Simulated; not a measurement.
**Step by step: NbIr$_{3}$, 30 steps of 3.0 fs from 800 K**

These are results of DFT, PBEsol, all-electron LAPW, scalar-relativistic, not measurements.

Command: `dft run input.yaml --threads 2 --pin off --max-ram 6144MiB --backend cpu --events-out ev --progress --plain --runs-dir out` The run took 32 min on 2 threads of Intel(R) Xeon(R) 6975P-C (Granite Rapids) (shared host), peak memory 1.3 GiB.

```yaml
crystal:
  lattice:
    - [3.893, 0.0, 0.0]
    - [0.0, 3.893, 0.0]
    - [0.0, 0.0, 3.893]
  atoms:
    - { symbol: Nb, position: [0.0, 0.0, 0.0] }
    - { symbol: Ir, position: [0.0, 0.5, 0.5] }
    - { symbol: Ir, position: [0.5, 0.0, 0.5] }
    - { symbol: Ir, position: [0.5, 0.5, 0.0] }
kpoints:
  mp_grid: { grid: [5, 5, 5] }
scf:
  occupations: { method: fermi_dirac, width: 0.08 }
hamiltonian:
  xc: pbesol
  pseudopotentials: { kind: all_electron, lapw: { basis_error: 0.001 } }
output:
  forces: true
  stress: true
md:
  timestep: 3.0
  n_steps: 30
  ensemble: nvt_langevin
  temperature: 800
  initial_velocities: maxwell_boltzmann
  seed: 186965
```

No spin–orbit coupling, which matters for the heavy atoms here.

The geometry is COD entry 1523509, unchecked; take it as a test cell.

Each frame lists Cartesian positions (Å) and forces (eV/Å). Free energies count from the first step, -1558560.5544 eV.

Step 0 (t = 0.0 fs): E = 0.0 meV, T = 600 K

```
Nb    0.0000    0.0000    0.0000     0.000   0.000   0.000
Ir    0.0000    1.9465    1.9465     0.000   0.000   0.000
Ir    1.9465    0.0000    1.9465     0.000   0.000   0.000
Ir    1.9465    1.9465    0.0000     0.000   0.000   0.000
```

Step 1 (t = 3.0 fs): E = +2.3 meV, T = 671 K

```
Nb   -0.0070    0.0011   -0.0101     0.057  -0.011   0.080
Ir    0.0041    1.9397    1.9480    -0.068   0.102  -0.058
Ir    1.9409    0.0052    1.9526     0.071  -0.100  -0.111
Ir    1.9523    1.9478   -0.0049    -0.061   0.008   0.090
```

Step 2 (t = 6.0 fs): E = +8.4 meV, T = 407 K

```
Nb   -0.0132    0.0018   -0.0209     0.112  -0.019   0.158
Ir    0.0078    1.9333    1.9478    -0.124   0.203  -0.102
Ir    1.9368    0.0108    1.9570     0.127  -0.206  -0.209
Ir    1.9576    1.9488   -0.0093    -0.115   0.022   0.153
```

Step 3 (t = 9.0 fs): E = +16.6 meV, T = 400 K

```
Nb   -0.0187    0.0015   -0.0308     0.156  -0.021   0.229
Ir    0.0100    1.9279    1.9473    -0.165   0.284  -0.144
Ir    1.9328    0.0149    1.9605     0.175  -0.289  -0.299
Ir    1.9620    1.9500   -0.0139    -0.167   0.026   0.215
```

Step 4 (t = 12.0 fs): E = +25.6 meV, T = 317 K

```
Nb   -0.0256    0.0002   -0.0380     0.205  -0.014   0.275
Ir    0.0099    1.9244    1.9450    -0.181   0.336  -0.168
Ir    1.9282    0.0178    1.9642     0.209  -0.348  -0.394
Ir    1.9659    1.9508   -0.0195    -0.233   0.026   0.287
```

Step 5 (t = 15.0 fs): E = +33.4 meV, T = 168 K

```
Nb   -0.0335   -0.0006   -0.0406     0.261  -0.008   0.286
Ir    0.0092    1.9222    1.9417    -0.192   0.372  -0.162
Ir    1.9246    0.0203    1.9672     0.227  -0.398  -0.464
Ir    1.9689    1.9511   -0.0238    -0.296   0.034   0.340
```

Step 6 (t = 18.0 fs): E = +40.9 meV, T = 197 K

```
Nb   -0.0399   -0.0001   -0.0419     0.309  -0.013   0.293
Ir    0.0091    1.9208    1.9384    -0.206   0.399  -0.140
Ir    1.9208    0.0225    1.9704     0.255  -0.438  -0.521
Ir    1.9725    1.9507   -0.0259    -0.358   0.052   0.367
```

Step 7 (t = 21.0 fs): E = +49.5 meV, T = 259 K

```
Nb   -0.0435   -0.0004   -0.0435     0.337  -0.009   0.304
Ir    0.0091    1.9207    1.9343    -0.217   0.415  -0.107
Ir    1.9155    0.0253    1.9742     0.309  -0.489  -0.581
Ir    1.9774    1.9494   -0.0274    -0.429   0.083   0.385
```

Step 8 (t = 24.0 fs): E = +61.0 meV, T = 327 K

```
Nb   -0.0476   -0.0027   -0.0445     0.363   0.007   0.306
Ir    0.0089    1.9201    1.9304    -0.238   0.440  -0.082
Ir    1.9090    0.0297    1.9775     0.374  -0.576  -0.646
Ir    1.9817    1.9471   -0.0302    -0.498   0.129   0.422
```

Step 9 (t = 27.0 fs): E = +76.6 meV, T = 401 K

```
Nb   -0.0543   -0.0063   -0.0449     0.406   0.026   0.309
Ir    0.0082    1.9177    1.9279    -0.264   0.482  -0.068
Ir    1.9018    0.0348    1.9807     0.438  -0.694  -0.706
Ir    1.9857    1.9437   -0.0326    -0.580   0.185   0.465
```

Step 10 (t = 30.0 fs): E = +94.7 meV, T = 379 K

```
Nb   -0.0622   -0.0103   -0.0454     0.465   0.044   0.317
Ir    0.0072    1.9152    1.9263    -0.281   0.525  -0.055
Ir    1.8945    0.0398    1.9827     0.503  -0.814  -0.743
Ir    1.9916    1.9399   -0.0329    -0.687   0.245   0.481
```

Step 11 (t = 33.0 fs): E = +111.0 meV, T = 336 K

```
Nb   -0.0718   -0.0133   -0.0438     0.546   0.055   0.300
Ir    0.0077    1.9140    1.9238    -0.312   0.546  -0.026
Ir    1.8884    0.0430    1.9825     0.560  -0.897  -0.745
Ir    1.9976    1.9361   -0.0325    -0.794   0.297   0.471
```

Step 12 (t = 36.0 fs): E = +124.9 meV, T = 295 K

```
Nb   -0.0815   -0.0138   -0.0390     0.635   0.046   0.254
Ir    0.0100    1.9138    1.9201    -0.366   0.556   0.028
Ir    1.8835    0.0450    1.9812     0.613  -0.948  -0.722
Ir    2.0027    1.9326   -0.0313    -0.882   0.346   0.440
```

Step 13 (t = 39.0 fs): E = +136.0 meV, T = 277 K

```
Nb   -0.0891   -0.0120   -0.0340     0.707   0.020   0.200
Ir    0.0119    1.9143    1.9159    -0.408   0.559   0.094
Ir    1.8789    0.0457    1.9786     0.666  -0.970  -0.674
Ir    2.0076    1.9297   -0.0290    -0.965   0.391   0.380
```

Step 14 (t = 42.0 fs): E = +145.0 meV, T = 311 K

```
Nb   -0.0946   -0.0104   -0.0291     0.763  -0.006   0.145
Ir    0.0139    1.9162    1.9109    -0.448   0.535   0.171
Ir    1.8740    0.0445    1.9757     0.727  -0.956  -0.620
Ir    2.0124    1.9267   -0.0261    -1.042   0.427   0.303
```

Step 15 (t = 45.0 fs): E = +155.6 meV, T = 356 K

```
Nb   -0.0989   -0.0099   -0.0225     0.814  -0.023   0.082
Ir    0.0170    1.9194    1.9051    -0.496   0.490   0.267
Ir    1.8695    0.0420    1.9755     0.794  -0.924  -0.590
Ir    2.0172    1.9236   -0.0233    -1.112   0.457   0.241
```

Step 16 (t = 48.0 fs): E = +168.4 meV, T = 497 K

```
Nb   -0.1038   -0.0092   -0.0135     0.881  -0.042   0.003
Ir    0.0202    1.9239    1.8996    -0.531   0.423   0.373
Ir    1.8659    0.0383    1.9763     0.852  -0.862  -0.562
Ir    2.0232    1.9207   -0.0200    -1.201   0.480   0.186
```

Step 17 (t = 51.0 fs): E = +180.1 meV, T = 482 K

```
Nb   -0.1072   -0.0084   -0.0039     0.942  -0.058  -0.082
Ir    0.0236    1.9301    1.8944    -0.557   0.328   0.483
Ir    1.8634    0.0330    1.9763     0.901  -0.767  -0.514
Ir    2.0294    1.9178   -0.0160    -1.286   0.497   0.113
```

Step 18 (t = 54.0 fs): E = +186.6 meV, T = 499 K

```
Nb   -0.1076   -0.0073    0.0052     0.973  -0.069  -0.163
Ir    0.0272    1.9374    1.8892    -0.579   0.214   0.601
Ir    1.8628    0.0269    1.9755     0.934  -0.645  -0.452
Ir    2.0336    1.9156   -0.0107    -1.328   0.500   0.015
```

Step 19 (t = 57.0 fs): E = +192.3 meV, T = 476 K

```
Nb   -0.1068   -0.0049    0.0125     0.990  -0.079  -0.230
Ir    0.0312    1.9450    1.8839    -0.609   0.098   0.726
Ir    1.8629    0.0206    1.9745     0.962  -0.507  -0.383
Ir    2.0363    1.9149   -0.0038    -1.343   0.489  -0.113
```

Step 20 (t = 60.0 fs): E = +197.3 meV, T = 646 K

```
Nb   -0.1043   -0.0002    0.0160     0.986  -0.103  -0.266
Ir    0.0329    1.9540    1.8777    -0.602  -0.032   0.854
Ir    1.8638    0.0140    1.9743     0.971  -0.353  -0.332
Ir    2.0383    1.9142    0.0035    -1.356   0.488  -0.256
```

Step 21 (t = 63.0 fs): E = +203.2 meV, T = 515 K

```
Nb   -0.1022    0.0056    0.0158     0.973  -0.131  -0.275
Ir    0.0317    1.9640    1.8714    -0.567  -0.178   0.972
Ir    1.8639    0.0066    1.9745     0.968  -0.173  -0.299
Ir    2.0390    1.9142    0.0103    -1.375   0.482  -0.398
```

Step 22 (t = 66.0 fs): E = +215.6 meV, T = 484 K

```
Nb   -0.1026    0.0110    0.0158     0.976  -0.147  -0.282
Ir    0.0297    1.9730    1.8660    -0.537  -0.306   1.083
Ir    1.8622   -0.0001    1.9751     0.980   0.008  -0.273
Ir    2.0402    1.9171    0.0168    -1.419   0.446  -0.527
```

Step 23 (t = 69.0 fs): E = +229.0 meV, T = 541 K

```
Nb   -0.1014    0.0168    0.0156     0.963  -0.155  -0.287
Ir    0.0268    1.9814    1.8608    -0.489  -0.420   1.191
Ir    1.8604   -0.0063    1.9758     0.994   0.192  -0.252
Ir    2.0418    1.9225    0.0230    -1.468   0.384  -0.652
```

Step 24 (t = 72.0 fs): E = +243.2 meV, T = 641 K

```
Nb   -0.0970    0.0231    0.0141     0.910  -0.157  -0.283
Ir    0.0232    1.9896    1.8549    -0.442  -0.527   1.302
Ir    1.8570   -0.0119    1.9761     1.029   0.377  -0.233
Ir    2.0425    1.9294    0.0291    -1.498   0.307  -0.786
```

Step 25 (t = 75.0 fs): E = +259.8 meV, T = 551 K

```
Nb   -0.0931    0.0295    0.0133     0.849  -0.159  -0.281
Ir    0.0184    1.9975    1.8490    -0.398  -0.620   1.414
Ir    1.8520   -0.0161    1.9778     1.071   0.542  -0.232
Ir    2.0414    1.9364    0.0346    -1.522   0.237  -0.900
```

Step 26 (t = 78.0 fs): E = +278.0 meV, T = 588 K

```
Nb   -0.0917    0.0364    0.0141     0.804  -0.170  -0.292
Ir    0.0112    2.0044    1.8435    -0.321  -0.693   1.528
Ir    1.8475   -0.0193    1.9798     1.084   0.682  -0.233
Ir    2.0398    1.9430    0.0394    -1.568   0.180  -1.002
```

Step 27 (t = 81.0 fs): E = +300.3 meV, T = 561 K

```
Nb   -0.0927    0.0442    0.0188     0.791  -0.192  -0.343
Ir    0.0029    2.0117    1.8376    -0.209  -0.763   1.656
Ir    1.8450   -0.0222    1.9802     1.061   0.812  -0.212
Ir    2.0387    1.9487    0.0432    -1.644   0.143  -1.101
```

Step 28 (t = 84.0 fs): E = +322.6 meV, T = 484 K

```
Nb   -0.0955    0.0503    0.0261     0.803  -0.196  -0.425
Ir   -0.0044    2.0199    1.8317    -0.100  -0.841   1.788
Ir    1.8453   -0.0236    1.9796     1.007   0.916  -0.181
Ir    2.0371    1.9536    0.0456    -1.710   0.121  -1.182
```

Step 29 (t = 87.0 fs): E = +342.1 meV, T = 447 K

```
Nb   -0.0994    0.0553    0.0335     0.827  -0.193  -0.504
Ir   -0.0113    2.0280    1.8268     0.009  -0.908   1.914
Ir    1.8471   -0.0231    1.9798     0.928   0.984  -0.156
Ir    2.0346    1.9574    0.0481    -1.764   0.118  -1.254
```

Step 30 (t = 90.0 fs): E = +356.8 meV, T = 317 K

```
Nb   -0.1020    0.0614    0.0393     0.838  -0.212  -0.555
Ir   -0.0184    2.0343    1.8237     0.132  -0.945   2.015
Ir    1.8491   -0.0217    1.9825     0.843   1.021  -0.160
Ir    2.0323    1.9601    0.0504    -1.814   0.136  -1.299
```

Problem. What is the mean temperature over the last 16 frames?

Solution. 505 K; so short a run of so small a cell isn't equilibrated.
